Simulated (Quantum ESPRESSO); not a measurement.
# MnRh (Pm-3m) in Quantum ESPRESSO: a series of runs

Runs on MnRh. Level: LDA. Tasks: single point, equation of state.

All numbers are computed with Quantum ESPRESSO 7.5; they aren't measurements. Logs are shortened: lines on timing, memory, paths and dates and some standing lists are left out, and cuts for length are marked.

## Step 1: The crystal as given

The structure is cubic, space group Pm-3m (No. 221). Conventional cell: a = 3.044 Å, b = 3.044 Å, c = 3.044 Å, α = 90.00°, β = 90.00°, γ = 90.00°. Rh (site symmetry m-3m) has 8 Mn at 2.64 Å as nearest neighbours. Mn (site symmetry m-3m) is surrounded by 8 Rh at 2.64 Å.

## Step 2: Single point, LDA, collinear spin, ferromagnetic start, 13.26 Å³/atom

File pw.in:

```
&CONTROL
  calculation = 'scf'
  prefix = 'pwscf'
  outdir = './tmp'
  pseudo_dir = './pseudo'
  tprnfor = .true.
  tstress = .true.
  disk_io = 'nowf'
/
&SYSTEM
  ibrav = 0
  nat = 2
  ntyp = 2
  ecutwfc = 45
  ecutrho = 360
  nbnd = 25
  occupations = 'smearing'
  smearing = 'fd'
  degauss = 0.00367493
  nspin = 2
  starting_magnetization(1) = 0.04
  starting_magnetization(2) = 0.2667
/
&ELECTRONS
  conv_thr = 4d-10
  electron_maxstep = 120
  mixing_beta = 0.3
/
ATOMIC_SPECIES
Rh   102.9055 rh_lda_v1.4.uspp.F.UPF
Mn    54.9380 mn_lda_v1.5.uspp.F.UPF
CELL_PARAMETERS angstrom
   2.9818601149    0.0000000000    0.0000000000
   0.0000000000    2.9818601149    0.0000000000
   0.0000000000    0.0000000000    2.9818601149
ATOMIC_POSITIONS crystal
Rh     0.5000000000    0.5000000000    0.5000000000
Mn     0.0000000000    0.0000000000    0.0000000000
K_POINTS automatic
9 9 9 0 0 0
```

Potentials or basis: GBRV 1.5 LDA.

Command:

```bash
> OMP_NUM_THREADS=1 mpirun -n 2 pw.x -nk 2 -in pw.in > pw.out
```

pw.out:

```text
This program is part of the open-source Quantum ESPRESSO suite
     for quantum simulation of materials; please cite
[... 6 lines left out ...]
     using ibrav=0 with symmetry is DISCOURAGED, use correct ibrav instead

     K-points division:     npool     =       2
     Subspace diagonalization in iterative solution of the eigenvalue problem:
     a serial algorithm will be used

     G-vector sticks info
     --------------------
     sticks:   dense  smooth     PW     G-vecs:    dense   smooth      PW
     Sum         901     441    145                20479     7153    1357

     Using Slab Decomposition

     bravais-lattice index     =            0
     lattice parameter (alat)  =       5.6349  a.u.
     unit-cell volume          =     178.9198 (a.u.)^3
     number of atoms/cell      =            2
     number of atomic types    =            2
     number of electrons       =        30.00
     number of Kohn-Sham states=           25
     kinetic-energy cutoff     =      45.0000  Ry
     charge density cutoff     =     360.0000  Ry
     scf convergence threshold =      4.0E-10
     mixing beta               =       0.3000
     number of iterations used =            8  plain     mixing
     Exchange-correlation=  SLA  PZ   NOGX NOGC
                           (   1   1   0   0   0   0   0)

     celldm(1)=   5.634899  celldm(2)=   0.000000  celldm(3)=   0.000000
     celldm(4)=   0.000000  celldm(5)=   0.000000  celldm(6)=   0.000000

     crystal axes: (cart. coord. in units of alat)
               a(1) = (   1.000000   0.000000   0.000000 )
               a(2) = (   0.000000   1.000000   0.000000 )
               a(3) = (   0.000000   0.000000   1.000000 )

     reciprocal axes: (cart. coord. in units 2 pi/alat)
               b(1) = (  1.000000  0.000000  0.000000 )
               b(2) = (  0.000000  1.000000  0.000000 )
               b(3) = (  0.000000  0.000000  1.000000 )

     PseudoPot. # 1 for Rh read from file:
     rh_lda_v1.4.uspp.F.UPF
     Pseudo is Ultrasoft + core correction, Zval = 15.0
     Generated by new atomic code, or converted to UPF format
     Using radial grid of  969 points,  7 beta functions with:
                l(1) =   0
                l(2) =   0
                l(3) =   1
                l(4) =   1
                l(5) =   2
                l(6) =   2
                l(7) =   2
     Q(r) pseudized with  8 coefficients,  rinner =    1.200   1.200   1.200
                                                       1.200   1.200

     PseudoPot. # 2 for Mn read from file:
     mn_lda_v1.5.uspp.F.UPF
     Pseudo is Ultrasoft + core correction, Zval = 15.0
     Generated by new atomic code, or converted to UPF format
     Using radial grid of  859 points,  6 beta functions with:
                l(1) =   0
                l(2) =   0
                l(3) =   1
                l(4) =   1
                l(5) =   2
                l(6) =   2
     Q(r) pseudized with  8 coefficients,  rinner =    0.950   0.950   0.950
                                                       0.950   0.950

     atomic species   valence    mass     pseudopotential
     Rh               15.00   102.90550     Rh( 1.00)
     Mn               15.00    54.93800     Mn( 1.00)

     Starting magnetic structure
     atomic species   magnetization
     Rh              0.040
     Mn              0.267

     48 Sym. Ops., with inversion, found

   Cartesian axes

     site n.     atom                  positions (alat units)
         1        Rh     tau(   1) = (   0.5000000   0.5000000   0.5000000  )
         2        Mn     tau(   2) = (   0.0000000   0.0000000   0.0000000  )

     number of k points=    35  Fermi-Dirac smearing, width (Ry)=  0.0037
                       cart. coord. in units 2pi/alat
        k(    1) = (   0.0000000   0.0000000   0.0000000), wk =   0.0013717
        k(    2) = (   0.0000000   0.0000000   0.1111111), wk =   0.0082305
        k(    3) = (   0.0000000   0.0000000   0.2222222), wk =   0.0082305
        k(    4) = (   0.0000000   0.0000000   0.3333333), wk =   0.0082305
        k(    5) = (   0.0000000   0.0000000   0.4444444), wk =   0.0082305
        k(    6) = (   0.0000000   0.1111111   0.1111111), wk =   0.0164609
[... 27 lines left out ...]
        k(   34) = (   0.3333333   0.4444444   0.4444444), wk =   0.0329218
        k(   35) = (   0.4444444   0.4444444   0.4444444), wk =   0.0109739

     Dense  grid:    20479 G-vectors     FFT dimensions: (  36,  36,  36)

     Smooth grid:     7153 G-vectors     FFT dimensions: (  25,  25,  25)

     Check: negative core charge=   -0.000011
     Generating pointlists ...
     new r_m :   0.3572 (alat units)  2.0130 (a.u.) for type    1
     new r_m :   0.3572 (alat units)  2.0130 (a.u.) for type    2

     Initial potential from superposition of free atoms

     starting charge      28.9999, renormalised to      30.0000

     negative rho (up, down):  2.741E-02 2.539E-02
[... 64 lines left out ...]

   -61.2348 -30.3148 -30.3148 -30.3148 -27.5500 -27.5500 -27.5500  10.5890
    13.2456  13.2456  16.0986  16.0986  16.0986  17.9040  17.9040  19.2797
    19.2797  19.2797  27.7435  27.7435  27.7435  35.3595  35.3595  37.8281
    39.1140

          k = 0.0000 0.0000 0.1111 (   916 PWs)   bands (ev):

   -61.2343 -30.3203 -30.3126 -30.3126 -27.5683 -27.5507 -27.5507  10.8402
    13.3633  13.4020  16.0943  16.0943  16.1839  17.7493  17.9637  18.9714
    18.9714  19.1731  26.5770  28.3271  28.3271  35.1140  35.7740  38.7824
    38.9795

          k = 0.0000 0.0000 0.2222 (   908 PWs)   bands (ev):

   -61.2329 -30.3341 -30.3073 -30.3073 -27.6145 -27.5524 -27.5524  11.5500
    13.7059  13.8076  16.1048  16.1048  16.4322  17.3116  18.1314  18.2708
    18.2708  18.8709  24.2863  29.8390  29.8390  34.5529  35.8201  38.7619
    39.5946

          k = 0.0000 0.0000 0.3333 (   912 PWs)   bands (ev):

   -61.2314 -30.3498 -30.3012 -30.3012 -27.6668 -27.5544 -27.5544  12.5658
    14.2372  14.2606  16.1861  16.1861  16.6701  16.8198  17.5225  17.5225
    18.3953  18.4224  22.0071  31.8894  31.8894  34.0068  35.6645  38.6187
    38.7497

          k = 0.0000 0.0000 0.4444 (   896 PWs)   bands (ev):
[... 195 lines left out ...]
          k = 0.3333 0.3333 0.4444 (   921 PWs)   bands (ev):

   -61.2231 -30.3615 -30.3475 -30.3382 -27.6689 -27.6477 -27.6364  14.0460
    14.6129  14.6136  15.4188  15.5293  16.0399  17.9068  18.0078  18.2225
    18.5341  22.6770  24.3305  28.0760  28.2198  29.9129  30.0521  32.8812
    35.0564

          k = 0.3333 0.4444 0.4444 (   919 PWs)   bands (ev):

   -61.2221 -30.3581 -30.3572 -30.3372 -27.6700 -27.6697 -27.6441  14.0680
    14.5634  14.5785  15.1710  16.0482  16.0821  17.9438  17.9689  18.3789
    18.5869  23.9347  24.9898  26.8698  27.7869  29.4638  30.9684  31.1475
    33.0137

          k = 0.4444 0.4444 0.4444 (   925 PWs)   bands (ev):

   -61.2210 -30.3525 -30.3503 -30.3503 -27.6745 -27.6745 -27.6718  14.3768
    14.5277  14.5277  15.7073  15.7073  15.7356  17.9643  17.9643  18.5930
    18.5930  25.4278  26.8513  26.8513  27.3214  29.3282  29.3282  29.3314
    30.9687

 ------ SPIN DOWN ----------

          k = 0.0000 0.0000 0.0000 (   925 PWs)   bands (ev):

   -57.6265 -27.2176 -27.2176 -27.2176 -26.6909 -26.6909 -26.6909  11.0950
    14.1625  14.1625  17.2382  17.2382  17.2382  20.2615  20.2615  21.4377
    21.4377  21.4377  28.3547  28.3547  28.3547  36.5834  36.5834  38.7467
    39.4227

          k = 0.0000 0.0000 0.1111 (   916 PWs)   bands (ev):

   -57.6259 -27.2216 -27.2057 -27.2057 -26.7125 -26.7013 -26.7013  11.3479
    14.2724  14.3214  17.1844  17.1844  17.3121  20.0892  20.3225  21.1181
    21.1181  21.3362  27.2807  28.9971  28.9971  36.3568  36.8824  39.3018
    39.6710

          k = 0.0000 0.0000 0.2222 (   908 PWs)   bands (ev):

   -57.6244 -27.2305 -27.1732 -27.1732 -26.7680 -26.7300 -26.7300  12.0603
    14.5826  14.7360  17.0505  17.0505  17.5173  19.6211  20.4574  20.4574
    20.4725  21.0611  25.1442  30.6114  30.6114  35.8455  36.7506  39.1106
    40.0849

          k = 0.0000 0.0000 0.3333 (   912 PWs)   bands (ev):

   -57.6227 -27.2383 -27.1299 -27.1299 -26.8331 -26.7689 -26.7689  13.0707
    15.0178  15.2101  16.9018  16.9018  17.7955  19.0059  19.8610  19.8610
    20.6070  20.7039  23.1045  32.7444  32.7444  35.3608  36.4302  38.9853
    39.4636

          k = 0.0000 0.0000 0.4444 (   896 PWs)   bands (ev):
[... 195 lines left out ...]
          k = 0.3333 0.3333 0.4444 (   921 PWs)   bands (ev):

   -57.6130 -27.2966 -27.2693 -27.1915 -26.8469 -26.7880 -26.7678  14.6194
    15.1709  15.3637  16.6931  16.7889  17.8623  19.5901  19.7373  20.8535
    21.1338  24.1589  25.5554  29.0919  29.1836  30.6510  30.9476  33.6775
    35.5816

          k = 0.3333 0.4444 0.4444 (   919 PWs)   bands (ev):

   -57.6117 -27.2806 -27.2714 -27.1869 -26.8531 -26.8110 -26.7960  14.5941
    15.1410  15.1557  16.6202  17.8269  17.8788  19.3721  19.6016  21.0179
    21.2153  25.2609  26.1548  27.9600  28.8607  30.2529  31.7230  31.9311
    33.5780

          k = 0.4444 0.4444 0.4444 (   925 PWs)   bands (ev):

   -57.6105 -27.2397 -27.2195 -27.2195 -26.8605 -26.8605 -26.8398  14.8446
    14.9616  14.9616  17.6445  17.6445  17.6964  19.3345  19.3345  21.2249
    21.2249  26.6593  28.0109  28.0109  28.4670  29.8479  30.1405  30.1405
    31.6136

     the Fermi energy is    18.9489 ev

!    total energy              =    -382.53166658 Ry
     estimated scf accuracy    <          5.2E-11 Ry
     smearing contrib. (-TS)   =      -0.00117067 Ry
     internal energy E=F+TS    =    -382.53049591 Ry

     The total energy is F=E-TS. E is the sum of the following terms:
     one-electron contribution =    -114.09763502 Ry
     hartree contribution      =      78.34996457 Ry
     xc contribution           =     -56.15559964 Ry
     ewald contribution        =    -290.62722582 Ry

     total magnetization       =     3.97 Bohr mag/cell
     absolute magnetization    =     3.99 Bohr mag/cell

     convergence has been achieved in  13 iterations

     negative rho (up, down):  2.582E-02 2.816E-02

     Forces acting on atoms (cartesian axes, Ry/au):

     atom    1 type  1   force =     0.00000000    0.00000000    0.00000000
     atom    2 type  2   force =     0.00000000    0.00000000    0.00000000

     Total force =     0.000000     Total SCF correction =     0.000000

     Computing stress (Cartesian axis) and pressure

     negative rho (up, down):  2.582E-02 2.816E-02
          total   stress  (Ry/bohr**3)                   (kbar)     P=      -60.21
  -0.00040931   0.00000000   0.00000000          -60.21        0.00        0.00
   0.00000000  -0.00040931   0.00000000            0.00      -60.21        0.00
   0.00000000   0.00000000  -0.00040931            0.00        0.00      -60.21

=------------------------------------------------------------------------------=
   JOB DONE.
=------------------------------------------------------------------------------=
```

Wall time 14 s (2 MPI ranks of Arm Neoverse V2, shared host); peak memory 0.28 GiB.

What came out:

| Property | Result |
| --- | --- |
| Free energy | -5204.6085 eV |
| Pressure | -6.0 GPa |
| Band gap on the k mesh | none (metal or under the smearing width) |
| Net moment | 3.97 μB per cell |
| Absolute moment | 3.99 μB per cell |
| Site moments | Rh +0.57; Mn +3.26 μB |
| Valence electrons inside the program's atomic spheres | Rh 12.92; Mn 13.46 |

## Step 3: Single point, LDA, collinear spin, ferromagnetic start, 13.54 Å³/atom

pw.in: that of step 2 with these lines changed.

```diff
@@ -32,5 +32,5 @@
 CELL_PARAMETERS angstrom
-   2.9818601149    0.0000000000    0.0000000000
-   0.0000000000    2.9818601149    0.0000000000
-   0.0000000000    0.0000000000    2.9818601149
+   3.0028598217    0.0000000000    0.0000000000
+   0.0000000000    3.0028598217    0.0000000000
+   0.0000000000    0.0000000000    3.0028598217
 ATOMIC_POSITIONS crystal
```

Potentials or basis: GBRV 1.5 LDA.

Command:

```bash
> OMP_NUM_THREADS=1 mpirun -n 2 pw.x -nk 2 -in pw.in > pw.out
```

It took 15 s on 2 MPI ranks of Arm Neoverse V2, shared host; peak memory 0.28 GiB.

Results (log left out):

```yaml
Free_energy: -5204.5812 eV
Pressure: -9.9 GPa
Band_gap_on_the_k_mesh: none (metal or under the smearing width)
Net_moment: 4.01 μB per cell
Absolute_moment: 4.03 μB per cell
Site_moments: Rh +0.56; Mn +3.31 μB
Valence_electrons_inside_the_program's_atomic_spheres: Rh 12.96; Mn 13.47
```

## Step 4: Single point, LDA, collinear spin, ferromagnetic start, 13.82 Å³/atom

pw.in: that of step 3 with these lines changed.

```diff
@@ -32,5 +32,5 @@
 CELL_PARAMETERS angstrom
-   3.0028598217    0.0000000000    0.0000000000
-   0.0000000000    3.0028598217    0.0000000000
-   0.0000000000    0.0000000000    3.0028598217
+   3.0235698542    0.0000000000    0.0000000000
+   0.0000000000    3.0235698542    0.0000000000
+   0.0000000000    0.0000000000    3.0235698542
 ATOMIC_POSITIONS crystal
```

Command:

```bash
> OMP_NUM_THREADS=1 mpirun -n 2 pw.x -nk 2 -in pw.in > pw.out
```

Wall time 16 s (2 MPI ranks of Arm Neoverse V2, shared host); peak memory 0.28 GiB.

Results (log left out):

| Item | Value |
| --- | --- |
| Free energy | -5204.5411 eV |
| Pressure | -13.3 GPa |
| Band gap on the k mesh | none (metal or under the smearing width) |
| Net moment | 4.05 μB per cell |
| Absolute moment | 4.07 μB per cell |
| Site moments | Rh +0.55; Mn +3.36 μB |
| Valence electrons inside the program's atomic spheres | Rh 13.00; Mn 13.48 |

## Step 5: Single point, LDA, collinear spin, ferromagnetic start, 14.10 Å³/atom

pw.in: that of step 4 with these lines changed.

```diff
@@ -32,5 +32,5 @@
 CELL_PARAMETERS angstrom
-   3.0235698542    0.0000000000    0.0000000000
-   0.0000000000    3.0235698542    0.0000000000
-   0.0000000000    0.0000000000    3.0235698542
+   3.0440000000    0.0000000000    0.0000000000
+   0.0000000000    3.0440000000    0.0000000000
+   0.0000000000    0.0000000000    3.0440000000
 ATOMIC_POSITIONS crystal
```

Command:

```bash
> OMP_NUM_THREADS=1 mpirun -n 2 pw.x -nk 2 -in pw.in > pw.out
```

Wall time 16 s (2 MPI ranks of Arm Neoverse V2, shared host); peak memory 0.3 GiB.

It converged, with:

```
Free energy                                           : -5204.4895 eV
Pressure                                              : -16.4 GPa
Band gap on the k mesh                                : none (metal or under the smearing width)
Net moment                                            : 4.06 μB per cell
Absolute moment                                       : 4.09 μB per cell
Site moments                                          : Rh +0.53; Mn +3.40 μB
Valence electrons inside the program's atomic spheres : Rh 13.03; Mn 13.49
```

## Step 6: Single point, LDA, collinear spin, ferromagnetic start, 14.38 Å³/atom

pw.in: that of step 5 with these lines changed.

```diff
@@ -32,5 +32,5 @@
 CELL_PARAMETERS angstrom
-   3.0440000000    0.0000000000    0.0000000000
-   0.0000000000    3.0440000000    0.0000000000
-   0.0000000000    0.0000000000    3.0440000000
+   3.0641595279    0.0000000000    0.0000000000
+   0.0000000000    3.0641595279    0.0000000000
+   0.0000000000    0.0000000000    3.0641595279
 ATOMIC_POSITIONS crystal
```

Potentials or basis: GBRV 1.5 LDA.

Command:

```bash
> OMP_NUM_THREADS=1 mpirun -n 2 pw.x -nk 2 -in pw.in > pw.out
```

Run time: 16 s. Hardware: 2 MPI ranks of Arm Neoverse V2, shared host; peak memory 0.3 GiB.

The run converged. Its results:

```yaml
Free_energy: -5204.4273 eV
Pressure: -19.2 GPa
Band_gap_on_the_k_mesh: none (metal or under the smearing width)
Net_moment: 4.08 μB per cell
Absolute_moment: 4.10 μB per cell
Site_moments: Rh +0.51; Mn +3.43 μB
Valence_electrons_inside_the_program's_atomic_spheres: Rh 13.07; Mn 13.50
```

## Step 7: Single point, LDA, collinear spin, ferromagnetic start, 14.67 Å³/atom

pw.in: that of step 6 with these lines changed.

```diff
@@ -32,5 +32,5 @@
 CELL_PARAMETERS angstrom
-   3.0641595279    0.0000000000    0.0000000000
-   0.0000000000    3.0641595279    0.0000000000
-   0.0000000000    0.0000000000    3.0641595279
+   3.0840572252    0.0000000000    0.0000000000
+   0.0000000000    3.0840572252    0.0000000000
+   0.0000000000    0.0000000000    3.0840572252
 ATOMIC_POSITIONS crystal
```

Command:

```bash
> OMP_NUM_THREADS=1 mpirun -n 2 pw.x -nk 2 -in pw.in > pw.out
```

Wall time 17 s (2 MPI ranks of Arm Neoverse V2, shared host); peak memory 0.3 GiB.

Results (log left out):

* Free energy: -5204.3561 eV
* Pressure: -21.6 GPa
* Band gap on the k mesh: none (metal or under the smearing width)
* Net moment: 4.09 μB per cell
* Absolute moment: 4.12 μB per cell
* Site moments: Rh +0.50; Mn +3.47 μB
* Valence electrons inside the program's atomic spheres: Rh 13.10; Mn 13.51

## Step 8: Single point, LDA, collinear spin, ferromagnetic start, 14.95 Å³/atom

pw.in: that of step 7 with these lines changed.

```diff
@@ -32,5 +32,5 @@
 CELL_PARAMETERS angstrom
-   3.0840572252    0.0000000000    0.0000000000
-   0.0000000000    3.0840572252    0.0000000000
-   0.0000000000    0.0000000000    3.0840572252
+   3.1037014315    0.0000000000    0.0000000000
+   0.0000000000    3.1037014315    0.0000000000
+   0.0000000000    0.0000000000    3.1037014315
 ATOMIC_POSITIONS crystal
```

Command:

```bash
> OMP_NUM_THREADS=1 mpirun -n 2 pw.x -nk 2 -in pw.in > pw.out
```

Wall time 17 s (2 MPI ranks of Arm Neoverse V2, shared host); peak memory 0.3 GiB.

Results (log left out):

```
Free energy                                           : -5204.2771 eV
Pressure                                              : -23.7 GPa
Band gap on the k mesh                                : none (metal or under the smearing width)
Net moment                                            : 4.09 μB per cell
Absolute moment                                       : 4.13 μB per cell
Site moments                                          : Rh +0.47; Mn +3.50 μB
Valence electrons inside the program's atomic spheres : Rh 13.13; Mn 13.52
```

## Step 9: Equation of state, LDA, collinear spin, ferromagnetic start

Potentials or basis: GBRV 1.5 LDA.

This step only gathers the single runs of the series.

What came out:

* Equilibrium volume: 12.90 Å³/atom (rough: see the caveat)
* Bulk modulus: 223 GPa (rough)

Energy against volume, from the lowest point:
```tsv
volume (Å³/atom)	energy (meV/atom)
13.257	0.00
13.539	13.62
13.821	33.67
14.103	59.51
14.385	90.58
14.667	126.18
14.949	165.70
```

Caveat: the minimum lies near or beyond the end of the volumes run.

## Step 10: The reference run

An earlier run on the cell as given: functional PBE; potentials or basis SSSP 1.3 efficiency PBE; cutoff 884 eV; density cutoff 10612 eV; k mesh 9 × 9 × 9; occupations fermi-dirac, width 0.05 eV; collinear spin, ferromagnetic start; starting moments [0.6, 4.0] μB.

- Pressure: -2.3 GPa
- Band gap on the k mesh: none (metal or under the smearing width)
- Net moment: 4.09 μB per cell
- Absolute moment: 4.17 μB per cell
- Site moments: Rh +0.52; Mn +3.49 μB
- Valence electrons inside the program's atomic spheres: Rh 15.06; Mn 13.47
